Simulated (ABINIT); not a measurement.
# ZrSi (P1) in ABINIT: tuning solver

Aim: find the choice of solver that runs ZrSi fastest, at PBE. This setting moves, with any that are tied to it; all else stays.

Program: ABINIT 10.8.3 (patched build). These are calculated values, not measurements. Logs are shortened: lines on timing, memory, paths and dates and some standing lists are left out, and cuts for length are marked. The log counts tension as positive stress, the text compression.

## (1) The cell of the first run

The typed cell holds 4 atoms: a = 5.304 Å, b = 5.304 Å, c = 3.748 Å, α = 90.00°, β = 90.00°, γ = 138.43°.

The cell isn't the ideal one: atoms moved at random, drawn with an rms of 0.05 Å.

## (2) With solver band-by-band conjugate gradients

run.abi reads:

```
# Pseudopotentials
pp_dirpath "./"
pseudos "Zr.GGA_PBE-JTH.xml, Si.GGA_PBE-JTH.xml"

# Structure
acell 3*1.0
rprim
     3.5564645665    -9.3702069890     0.0000000000
     3.5564645665     9.3702069890     0.0000000000
     0.0000000000     0.0000000000     7.0826935151
ntypat 2
znucl 40 14
natom 4
typat 1 1 2 2
xred
     0.6408550000     0.3468560000     0.2339100000
     0.3502360000     0.6446700000     0.7570380000
     0.9178990000     0.0765340000     0.2394730000
     0.0563400000     0.9118320000     0.7614740000
chkprim 0
chksymtnons 0
tolsym 1.0e-6

# Plane-wave basis
ecut 17.0
pawecutdg 34.0
pawxcdev 0

# k points
kptopt 1
ngkpt 8 8 7
nshiftk 1
shiftk 0.0 0.0 0.0

# Exchange and correlation
ixc 11

# Bands and occupations
nband 20
occopt 3
tsmear 0.05 eV

# SCF cycle
nstep 100
tolvrs 1.0e-9

# Output
iomode 3
prtwf 0
prtden 0
prteig 0
prtebands 0
```

Potentials or basis: JTH PAW PBE v2.0.

On the command line:

```console
$ mpirun --bind-to none -np 16 abinit run.abi > log 2>&1
```

It took 62 s on 16 MPI ranks of Arm Neoverse N1, host not shared; peak memory 1.8 GiB.

Results (log left out):

| Quantity | Value |
| --- | --- |
| Free energy | -2806.2764 eV |
| Pressure | 2.3 GPa |
| Largest force | 1.292 eV/Å |
| Band gap on the k mesh | none (metal or under the smearing width) |
| Valence electrons inside the program's atomic spheres | Zr 9.06, 9.07; Si 1.59 |

## (3) With solver LOBPCG

run.abi, as its differences from that of step 2:

```diff
@@ -45,2 +45,3 @@
 tolvrs 1.0e-9
+wfoptalg 114
```

Potentials or basis: JTH PAW PBE v2.0.

On the command line:

```console
$ mpirun --bind-to none -np 16 abinit run.abi > log 2>&1
```

Wall time 44 s (16 MPI ranks of Arm Neoverse N1, host not shared); peak memory 1.9 GiB.

Results (log left out):

```
Free energy                                           : -2806.2764 eV
Pressure                                              : 2.3 GPa
Largest force                                         : 1.292 eV/Å
Band gap on the k mesh                                : none (metal or under the smearing width)
Valence electrons inside the program's atomic spheres : Zr 9.06, 9.07; Si 1.59
```

## (4) With solver Chebyshev filtering

run.abi, as its differences from that of step 3:

```diff
@@ -38,3 +38,3 @@
 # Bands and occupations
-nband 20
+nband 24
 occopt 3
@@ -45,3 +45,4 @@
 tolvrs 1.0e-9
-wfoptalg 114
+nline 6
+wfoptalg 111
```

On the command line:

```console
$ mpirun --bind-to none -np 16 abinit run.abi > log 2>&1
```

Wall time 47 s (16 MPI ranks of Arm Neoverse N1, host not shared); peak memory 2.2 GiB.

Results (log left out):

```yaml
Free_energy: -2806.2764 eV
Pressure: 2.3 GPa
Largest_force: 1.292 eV/Å
Band_gap_on_the_k_mesh: none (metal or under the smearing width)
Valence_electrons_inside_the_program's_atomic_spheres: Zr 9.06, 9.07; Si 1.59
```

## (5) With solver RMM-DIIS after 4 steps

run.abi, as its differences from that of step 4:

```diff
@@ -38,3 +38,3 @@
 # Bands and occupations
-nband 24
+nband 20
 occopt 3
@@ -45,4 +45,3 @@
 tolvrs 1.0e-9
-nline 6
-wfoptalg 111
+rmm_diis 1
```

On the command line:

```console
$ mpirun --bind-to none -np 16 abinit run.abi > log 2>&1
```

Run time: 94 s. Hardware: 16 MPI ranks of Arm Neoverse N1, host not shared; peak memory 1.8 GiB.

It converged, with:

```yaml
Free_energy: -2806.2764 eV
Pressure: 2.3 GPa
Largest_force: 1.292 eV/Å
Band_gap_on_the_k_mesh: none (metal or under the smearing width)
Valence_electrons_inside_the_program's_atomic_spheres: Zr 9.06, 9.07; Si 1.59
```

## (6) With solver conjugate gradients, no time-reversal storage

run.abi, as its differences from that of step 5:

```diff
@@ -33,2 +33,3 @@
 shiftk 0.0 0.0 0.0
+istwfk *1
 
@@ -45,3 +46,2 @@
 tolvrs 1.0e-9
-rmm_diis 1
```

Potentials or basis: JTH PAW PBE v2.0.

On the command line:

```console
$ mpirun --bind-to none -np 16 abinit run.abi > log 2>&1
```

run.abo:

```text
.Version 10.8.3 of ABINIT
 Symmetries : space group P1 (#  1); Bravais aP (primitive triclinic)
================================================================================
 Values of the parameters that define the memory need of the present run
     intxc =       0    ionmov =       0      iscf =      17    lmnmax =      18
     lnmax =       6     mgfft =      40  mpssoang =       3    mqgrid =    3001
     natom =       4  nloc_mem =       2    nspden =       1   nspinor =       1
    nsppol =       1      nsym =       1    n1xccc =       1    ntypat =       2
    occopt =       3   xclevel =       2
       mpw =        1601          nfft =       48000          nkpt =         226
Pmy_natom=         1
 PAW method is used; the additional fine FFT grid is defined by:
   mgfftf=        54    nfftf =    116640
================================================================================
================================================================================

--------------------------------------------------------------------------------
------------- Echo of variables that govern the present computation ------------
--------------------------------------------------------------------------------
 -outvars: echo values of preprocessed input variables --------
            acell      1.0000000000E+00  1.0000000000E+00  1.0000000000E+00 Bohr
              amu      9.12240000E+01  2.80855000E+01
          chkprim           0
      chksymtnons           0
             ecut      1.70000000E+01 Hartree
                       outvar_i_n : Printing only first  50 k-points.
              ixc          11
                       outvar_i_n : Printing only first  50 k-points.
         kptrlatt        8    0    0      0    8    0      0    0    7
          kptrlen      4.95788546E+01
            natom           4
            nband          20
            ngfft          40      40      30
          ngfftdg          54      54      40
[... 237 lines left out ...]
...

--- !EnergyTermsDC
iteration_state     : {dtset: 1, }
comment             : '"Double-counting" decomposition of free energy'
band_energy         : -8.10285733595749E+00
Ewald energy        : -8.59765372350322E+01
psp_core            :  2.75649617098279E+00
xc_dc               : -1.64073000860147E+01
PAW spherical_terms :  4.60175794698233E+00
internal            : -1.03128440539039E+02
'-kT*entropy'       : -3.15242584715250E-04
total_energy_dc     : -1.03128755781624E+02
total_energy_dc_eV  : -2.80627640664122E+03
...

--- !EnergyTermsWithPAWCore
iteration_state     : {dtset: 1, }
comment             : 'Components of total free energy, including PAW core contributions'
Total energy        : -7.77780430416771E+03
Total energy DC     : -7.77780430523742E+03
Total energy (eV)   : -2.11644837066361E+05
Total energy DC (eV): -2.11644837095469E+05
...

 Cartesian components of stress tensor (hartree/bohr^3)
  sigma(1 1)= -5.48997960E-05  sigma(3 2)=  3.41173980E-06
  sigma(2 2)= -8.66692396E-05  sigma(3 1)=  5.39735855E-06
  sigma(3 3)= -8.78704454E-05  sigma(2 1)=  1.33276505E-06

-Cartesian components of stress tensor (GPa)         [Pressure=  2.2501E+00 GPa]
- sigma(1 1)= -1.61520776E+00  sigma(3 2)=  1.00376850E-01
- sigma(2 2)= -2.54989706E+00  sigma(3 1)=  1.58795771E-01
- sigma(3 3)= -2.58523776E+00  sigma(2 1)=  3.92113016E-02

== END DATASET(S) ==============================================================
================================================================================

 -outvars: echo values of variables after computation  --------
            acell      1.0000000000E+00  1.0000000000E+00  1.0000000000E+00 Bohr
           etotal     -1.0312875578E+02
            fcart     -4.3140822434E-03  8.0163946176E-03  1.6685385041E-02
                      -2.9271900529E-03  1.3982345177E-03 -1.2196077924E-02
                       2.9803282507E-04  1.9248505729E-03  1.6823154831E-02
                       6.9432394713E-03 -1.1339479708E-02 -2.1312461948E-02
            rprim      3.5564645665E+00 -9.3702069890E+00  0.0000000000E+00
                       3.5564645665E+00  9.3702069890E+00  0.0000000000E+00
                       0.0000000000E+00  0.0000000000E+00  7.0826935151E+00
           strten     -5.4899795988E-05 -8.6669239585E-05 -8.7870445415E-05
                       3.4117397992E-06  5.3973585538E-06  1.3327650524E-06
           xangst      1.8588721007E+00 -1.4577940405E+00  8.7669467941E-01
                       1.8724130907E+00  1.4599509880E+00  2.8373784221E+00
                       1.8715229047E+00 -4.1719083497E+00  8.9754480339E-01
                       1.8220997027E+00  4.2419570791E+00  2.8540045501E+00
             xred      6.4085500000E-01  3.4685600000E-01  2.3391000000E-01
                       3.5023600000E-01  6.4467000000E-01  7.5703800000E-01
                       9.1789900000E-01  7.6534000000E-02  2.3947300000E-01
                       5.6340000000E-02  9.1183200000E-01  7.6147400000E-01
 Calculation completed.
```

It took 72 s on 16 MPI ranks of Arm Neoverse N1, host not shared; peak memory 1.8 GiB.

Results:

```yaml
Free_energy: -2806.2764 eV
Pressure: 2.3 GPa
Largest_force: 1.292 eV/Å
Band_gap_on_the_k_mesh: none (metal or under the smearing width)
Valence_electrons_inside_the_program's_atomic_spheres: Zr 9.06, 9.07; Si 1.59
```

## (7) Result

```
                                       solver  energy less the last converged row (meV/atom)  SCF cycles  wall time (s)
             band-by-band conjugate gradients                                           0.00          21             62
                                       LOBPCG                                           0.00          10             44
                          Chebyshev filtering                                           0.00          12             47
                       RMM-DIIS after 4 steps                                           0.00          32             94
conjugate gradients, no time-reversal storage                                           0.00          25             72
```

Fastest here: LOBPCG (44 s), level within noise with Chebyshev filtering; slowest of those that converged: RMM-DIIS after 4 steps (94 s). These are single runs, one after another on one machine, so differences under about a fifth mean little.
